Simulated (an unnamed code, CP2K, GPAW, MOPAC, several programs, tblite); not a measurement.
What each method gives for NaTaO₃ (P4/mbm)

A 10-atom cell of NaTaO₃ started from a crystallographic database, relaxed with r2SCAN in the unnamed code, was computed with several methods. It is tetragonal, P4/mbm (No. 127); conventional cell a = 5.480 Å, c = 3.955 Å, 11.87 Å³ an atom. Na is surrounded by 8 O at 2.50–2.74 Å; Ta is surrounded by 6 O at 1.98 Å; O is surrounded by 2 Ta at 1.98 Å and 4 Na at 2.74 Å; O is surrounded by 2 Ta at 1.98 Å and 2 Na at 2.50 Å. (Simulation; spin polarisation is off.)

```
Na Ta O
1.0
     5.47979    0.00000    0.00000
     0.00000    5.47979    0.00000
     0.00000    0.00000    3.95455
Na Ta O
2 2 6
Cartesian
  0.0000 2.7399 1.9773
  2.7399 0.0000 1.9773
  0.0000 0.0000 0.0000
  2.7399 2.7399 0.0000
  0.0000 0.0000 1.9773
  2.7399 2.7399 1.9773
  1.6526 4.3925 0.0000
  1.0872 1.6526 0.0000
  3.8271 1.0872 0.0000
  4.3925 3.8271 0.0000
```

Gaps and times are for a single point on this cell; volume and bulk modulus come from each method's own relaxation or energy curve at fixed shape, which is too stiff where a cell has free coordinates or axes. Times are rough, from shared hosts (Arm Neoverse V1), and each method has its own mesh and cell size. A double dagger marks a value from a curve with shape and coordinates held. PM7 (MOPAC), GFN1-xTB (tblite) treat a cluster of cells at its zone centre, which samples few k points: where these miss a band edge, the gap comes out too large for that reason alone. Gaps from k meshes are read at a limited set of points (mesh, symmetry points, PBE's band edges), so each method's own least gap may be somewhat smaller. xTB and the PM methods were fitted mostly to molecules, and can miss a solid's gap by electronvolts. Minimal bases can be far off for gaps. GLLB-SC's gap includes the derivative discontinuity. d marks a direct gap, i an indirect one (no mark: not told apart), a dash a value that wasn't computed or didn't pass its checks.

```csv
method,kind,gap (eV),own volume (Å³/atom),bulk modulus (GPa),atoms computed,processor time
"light PBE (260 eV, its own mesh)",light plane-wave,2.30 i,–,–,10,2.2 s
GFN1-xTB (tblite),tight binding,1.08,–,–,120,–
PBE,semilocal,2.41 i,12.25,198‡,10,16 s
PBE/SZV (CP2K),small basis,1.27 i,12.23‡,199‡,10,–
r2SCAN,semilocal,2.83 i,11.87,219‡,10,40 s
PBE/DZVP (CP2K),small basis,2.33 i,11.94‡,205‡,10,–
PM7 (MOPAC),semi-empirical,4.78,–,–,120,–
GLLB-SC (GPAW),model potential,4.63,–,–,10,–
```

Against r2SCAN (2.83 eV) the nearest gap at the points sampled is that of PBE (-0.42 eV) and the farthest that of PM7 (MOPAC) (+1.95 eV). r2SCAN is only a yardstick of convenience: semilocal gaps usually lie below measured ones, which GLLB-SC and hybrids aim to mend.

Volumes against r2SCAN's: PBE +3.1 %.

Runs without a result: GFN2-xTB (tblite) (single point).

Spin-orbit coupling is left out, which matters wherever the heavy atoms make up the band edges.
